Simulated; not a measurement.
**Electric field gradients in Cu₃AsS₄**

The cell is a Materials Project structure (computed, not necessarily an observed phase).

```
Cu As S
1.0
     7.36479    0.00000    0.00000
     0.00000    6.39788    0.00000
     0.00000    0.00000    6.12101
Cu As S
6 2 8
Direct
  0.50000 0.83961 0.99595
  0.25004 0.67061 0.49254
  0.74996 0.67061 0.49254
  0.75004 0.32939 0.99254
  0.00000 0.16039 0.49595
  0.24996 0.32939 0.99254
  0.50000 0.16969 0.49847
  0.00000 0.83031 0.99847
  0.25113 0.33689 0.62225
  0.24887 0.66311 0.12225
  0.75113 0.66311 0.12225
  0.74887 0.33689 0.62225
  0.50000 0.84186 0.62399
  0.00000 0.15814 0.12399
  0.00000 0.82762 0.63213
  0.50000 0.17238 0.13213
```

Sites (sets of like atoms) are named by element and the number of their first atom in this list.

Level of theory: DFT, PBE, plane waves and PAW, scalar-relativistic, 420 eV cutoff, Γ-centred 5×5×6 k-points, Fermi–Dirac smearing 0.05 eV.

C_Q = eQV_zz/h, which is 24.18 MHz for Q = 1 b and V_zz = 10²¹ V/m²; η = (V_xx − V_yy)/V_zz.

Cu-65: I = 3/2, Q = -204.0 mb; 75As: I = 3/2, Q = 311.0 mb; S-33: I = 3/2, Q = -69.40 mb. Nuclear quadrupole moments: year-2017 set (Pyykkö).

Problem. What field gradients does the calculation give at each kind of site?

Solution. 

```
site  atoms (order as listed)                          first shell  V_zz (10²¹ V/m²)     η  C_Q (MHz)
 Cu1                     1, 5                   4 S at 2.28–2.30 Å              1.86  0.12      -9.16
 Cu2               2, 3, 4, 6                   4 S at 2.26–2.29 Å             -2.39  0.72       11.8
  As                     7, 8                   4 S at 2.23–2.25 Å              0.63  0.57       4.75
  S9            9, 10, 11, 12  1 As at 2.25 Å, 3 Cu at 2.27–2.30 Å             17.27  0.01      -29.0
 S13                   13, 14  1 As at 2.23 Å, 3 Cu at 2.28–2.29 Å             18.25  0.13      -30.6
 S15                   15, 16  1 As at 2.24 Å, 3 Cu at 2.26–2.29 Å             18.97  0.03      -31.8
```

At S9, S13 and S15 V_zz points along its one bond to As (within 1°) in each case.

With no gap above 0.1 eV, as in a metal, the gradients converge slowly in k; expect changes of a tenth or more on a denser mesh. Semilocal functionals make gaps too small and can close them, so the real compound need not be a metal.

The run took 4.1 min of wall time (4.1 min of CPU time) and 1 GiB at its peak, on 1 thread of Arm Neoverse V1 (aarch64; 8 cores open to the job, memory cap 2.5 GiB, no GPU), a shared host with a load of 0.5 a core.
